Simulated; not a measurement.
The system is CdO2.

```
Cd O
1.0
     3.47623    0.00000    0.00000
    -1.73811    3.01050    0.00000
     0.00000    0.00000    4.14808
Cd O
1 2
Direct
  0.00000 0.00000 0.00000
  0.33333 0.66667 0.24422
  0.66667 0.33333 0.75578
```

The cell comes from a database or a generator and needn't be the stable form of this composition.

* Program: an electronic-structure code
* Task: relaxation of cell and atoms
* Functional: PBE
* Dispersion: D4
* Potentials or basis: built-in PAW
* Cutoff: 420 eV (not typed: the program's choice for these potentials)
* k mesh: 9 × 9 × 7
* Occupations: fermi-dirac, width 0.05 eV
* Spin: no spin polarisation

At the start: volume 14.47 Å³/atom.

**Question.** How do energy, volume and symmetry change on relaxing?

**Answer.** It ends after 10 steps and the volume is 12.06 Å³/atom (-16.7 %); space group P-3m1 (No. 164, to 0.05 Å).

The path:
```tsv
step	energy change (eV)	largest force (eV/Å)	volume (Å³)
1	0.0000	0.0837	43.41
2	-0.1649	0.1107	39.37
3	-0.2332	0.0305	36.77
4	-0.2414	0.0148	36.08
5	-0.2408	0.0001	36.42
6	-0.2408	0.0007	36.41
7	-0.2302	0.0016	36.41
8	-0.2316	0.0008	36.16
9	-0.2316	0.0001	36.17
10	-0.2307	0.0002	36.17
```

Final structure:
```
Cd O
1.0
     3.39088    0.00000    0.00000
    -1.69544    2.93659    0.00000
     0.00000    0.00000    3.63278
Cd O
1 2
Direct
  0.00000 0.00000 0.00000
  0.33333 0.66667 0.28100
  0.66667 0.33333 0.71900
```

Caveat: the volume moved by over 15 %; the plane-wave basis is chosen anew once the cell has moved, so the energies of steps on either side of that aren't comparable; the pressure holds a Pulay correction of +0.7 GPa for the finite cutoff; pairwise dispersion overbinds metals, which lowers pressure and volume.

The PBE+D4 cell relaxation behind this (3 atoms in its input) needed 14 s on 2 threads of Arm Neoverse V2, with a peak memory of 0.37 GiB. The command was `dft run input.yaml --threads 2 --pin off --max-ram 5632MiB --backend cpu --events-out ev --progress --plain --runs-dir out`. The host was shared with other jobs. The program was a development build.
